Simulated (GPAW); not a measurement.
Write an ASE script for GPAW 26.7.0 that does the following.

```
Task                : equation of state
Functional          : BLYP
Potentials or basis : PAW data sets generated in the run's folder for this functional
Cutoff              : 600 eV
Basis               : pw
k mesh              : 6 × 6 × 6
Occupations         : fermi-dirac, width 0.05 eV
Spin                : no spin polarisation
Eigensolver         : davidson
Maxiter             : 150
Eos scales          : [0.94, 0.96, 0.98, 1.0, 1.02, 1.04, 1.06]
```

The structure of CdTe lies in CdTe.cif:

```cif
data_CdTe
_cell_length_a 6.41000000
_cell_length_b 6.41000000
_cell_length_c 6.41000000
_cell_angle_alpha 90.00000000
_cell_angle_beta 90.00000000
_cell_angle_gamma 90.00000000
_space_group_name_H-M_alt 'F-43m'
_space_group_name_Hall 'F -4 2 3'
_space_group_IT_number 216
loop_
_space_group_symop_operation_xyz
'x,y,z'
'y,-x,-z'
'-x,-y,z'
'-y,x,-z'
'x,-y,-z'
'y,x,z'
'-x,y,-z'
'-y,-x,z'
'z,x,y'
'-z,y,-x'
'z,-x,-y'
'-z,-y,x'
'-z,x,-y'
'z,y,x'
'-z,-x,y'
'z,-y,-x'
'y,z,x'
'-x,-z,y'
'-y,z,-x'
'x,-z,-y'
'-y,-z,x'
'x,z,y'
'y,-z,-x'
'-x,z,-y'
'x,y+1/2,z+1/2'
'y,-x+1/2,-z+1/2'
'-x,-y+1/2,z+1/2'
'-y,x+1/2,-z+1/2'
'x,-y+1/2,-z+1/2'
'y,x+1/2,z+1/2'
'-x,y+1/2,-z+1/2'
'-y,-x+1/2,z+1/2'
'z,x+1/2,y+1/2'
'-z,y+1/2,-x+1/2'
'z,-x+1/2,-y+1/2'
'-z,-y+1/2,x+1/2'
'-z,x+1/2,-y+1/2'
'z,y+1/2,x+1/2'
'-z,-x+1/2,y+1/2'
'z,-y+1/2,-x+1/2'
'y,z+1/2,x+1/2'
'-x,-z+1/2,y+1/2'
'-y,z+1/2,-x+1/2'
'x,-z+1/2,-y+1/2'
'-y,-z+1/2,x+1/2'
'x,z+1/2,y+1/2'
'y,-z+1/2,-x+1/2'
'-x,z+1/2,-y+1/2'
'x+1/2,y,z+1/2'
'y+1/2,-x,-z+1/2'
'-x+1/2,-y,z+1/2'
'-y+1/2,x,-z+1/2'
'x+1/2,-y,-z+1/2'
'y+1/2,x,z+1/2'
'-x+1/2,y,-z+1/2'
'-y+1/2,-x,z+1/2'
'z+1/2,x,y+1/2'
'-z+1/2,y,-x+1/2'
'z+1/2,-x,-y+1/2'
'-z+1/2,-y,x+1/2'
'-z+1/2,x,-y+1/2'
'z+1/2,y,x+1/2'
'-z+1/2,-x,y+1/2'
'z+1/2,-y,-x+1/2'
'y+1/2,z,x+1/2'
'-x+1/2,-z,y+1/2'
'-y+1/2,z,-x+1/2'
'x+1/2,-z,-y+1/2'
'-y+1/2,-z,x+1/2'
'x+1/2,z,y+1/2'
'y+1/2,-z,-x+1/2'
'-x+1/2,z,-y+1/2'
'x+1/2,y+1/2,z'
'y+1/2,-x+1/2,-z'
'-x+1/2,-y+1/2,z'
'-y+1/2,x+1/2,-z'
'x+1/2,-y+1/2,-z'
'y+1/2,x+1/2,z'
'-x+1/2,y+1/2,-z'
'-y+1/2,-x+1/2,z'
'z+1/2,x+1/2,y'
'-z+1/2,y+1/2,-x'
'z+1/2,-x+1/2,-y'
'-z+1/2,-y+1/2,x'
'-z+1/2,x+1/2,-y'
'z+1/2,y+1/2,x'
'-z+1/2,-x+1/2,y'
'z+1/2,-y+1/2,-x'
'y+1/2,z+1/2,x'
'-x+1/2,-z+1/2,y'
'-y+1/2,z+1/2,-x'
'x+1/2,-z+1/2,-y'
'-y+1/2,-z+1/2,x'
'x+1/2,z+1/2,y'
'y+1/2,-z+1/2,-x'
'-x+1/2,z+1/2,-y'
loop_
_atom_site_label
_atom_site_type_symbol
_atom_site_symmetry_multiplicity
_atom_site_Wyckoff_symbol
_atom_site_fract_x
_atom_site_fract_y
_atom_site_fract_z
_atom_site_occupancy
Te1 Te 4 c 0.2500000000 0.2500000000 0.2500000000 1
Cd1 Cd 4 a 0.0000000000 0.0000000000 0.0000000000 1
```

These files were run (other wordings do the same):

run.py

```python
import spglib
from ase import Atoms
from ase.eos import EquationOfState
from ase.io import Trajectory, read
from ase.units import GPa
from gpaw import GPAW, PW, setup_paths

setup_paths.insert(0, '.')

atoms = read('CdTe.cif')
cell, positions, numbers = spglib.find_primitive(
    (atoms.cell[:], atoms.get_scaled_positions(), atoms.numbers), symprec=1e-4)
atoms = Atoms(numbers, cell=cell, scaled_positions=positions, pbc=True)

traj = Trajectory('eos.traj', 'w')
volumes, energies = [], []
for x in [0.94, 0.96, 0.98, 1.0, 1.02, 1.04, 1.06]:
    a = atoms.copy()
    a.set_cell(atoms.cell * x**(1 / 3), scale_atoms=True)
    calc = GPAW(mode=PW(600),
                xc='BLYP',
                kpts={'size': (6, 6, 6), 'gamma': True},
                occupations={'name': 'fermi-dirac', 'width': 0.05},
                nbands=18,
                convergence={'density': 1e-05, 'energy': 1e-05},
                eigensolver='davidson',
                maxiter=150,
                txt=f'eos-{x:.2f}.txt')
    a.calc = calc
    energies.append(a.get_potential_energy(force_consistent=True))
    volumes.append(a.get_volume())
    p = -a.get_stress()[:3].mean() / GPa
    calc.write(f'eos-{x:.2f}.gpw')
    traj.write(a)
    print(f'{x:.2f} {volumes[-1]:10.4f} A^3 {energies[-1]:14.6f} eV {p:9.3f} GPa', flush=True)

v0, e0, B = EquationOfState(volumes, energies, eos='birchmurnaghan').fit()
print(f'V0 = {v0:.4f} A^3, E0 = {e0:.6f} eV, B0 = {B / GPa:.2f} GPa')
```

Potentials or basis: PAW data sets generated in the run's folder for this functional, pw.

Command:

```sh
$ gpaw-setup -f BLYP Cd Te
$ OMP_NUM_THREADS=1 python run.py
```

Results of the run:

```json
{"Equilibrium volume": "38.35 Å³/atom (rough: see the caveat)", "Bulk modulus": "30 GPa (rough)"}
```

Caveat: the minimum lies near or beyond the end of the volumes run.

Run time: 35 s on 1 thread of AMD EPYC 9R45 96-Core Processor (Zen 5), with other jobs on the host, peak memory 0.28 GiB.
